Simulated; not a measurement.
Crystal: Sn.

```
Sn
1.0
    -2.02919    2.02919    1.66076
     2.02919   -2.02919    1.66076
     2.02919    2.02919   -1.66076
Sn
1
Direct
  0.00000 0.00000 0.00000
```

This isn't the form of Sn at room conditions, which is tetragonal (white tin).

* Program: an electronic-structure code
* Task: relaxation of cell and atoms
* Functional: HF
* Potentials or basis: built-in PAW
* Cutoff: 420 eV (not typed: the program's choice for these potentials)
* k mesh: 5 × 5 × 5
* Occupations: fermi-dirac, width 0.05 eV
* Spin: no spin polarisation

At the start: volume 27.35 Å³/atom.

Task: How do energy, volume and symmetry change on relaxing?

Result: It ends after 6 steps and the volume is 31.57 Å³/atom (+15.4 %); space group I4/mmm (No. 139, to 0.05 Å).

Step by step:
| step | energy change (eV) | largest force (eV/Å) | volume (Å³) |
| --- | --- | --- | --- |
| 1 | 0.0000 | 0.0000 | 27.35 |
| 2 | -0.0898 | 0.0000 | 30.01 |
| 3 | -0.0998 | 0.0000 | 31.25 |
| 4 | -0.1003 | 0.0000 | 31.46 |
| 5 | -0.1004 | 0.0000 | 31.57 |
| 6 | -0.1021 | 0.0000 | 31.57 |

Final structure:
```
Sn
1.0
    -2.10495    2.10495    1.78103
     2.10495   -2.10495    1.78103
     2.10495    2.10495   -1.78103
Sn
1
Direct
  0.00000 0.00000 0.00000
```

Caveat: the k mesh is coarse (spacing up to 0.49 Å⁻¹), so the values aren't converged, least of all with exact exchange; the volume moved by over 15 %; the plane-wave basis is chosen anew once the cell has moved, so the energies of steps on either side of that aren't comparable; the PAW data sets come from PBE, with cores solved anew for the run's functional, which leaves a small shift of forces and pressure.

Cost: a run of the HF cell relaxation behind this needed 66 s on 2 threads of Intel Xeon Platinum 8259CL (Skylake/Cascade Lake), with a peak memory of 0.69 GiB. Command: `dft run input.yaml --threads 2 --pin off --max-ram 5632MiB --backend cpu --events-out ev --progress --plain --runs-dir out`. The host was shared with other jobs. The program was a development build.
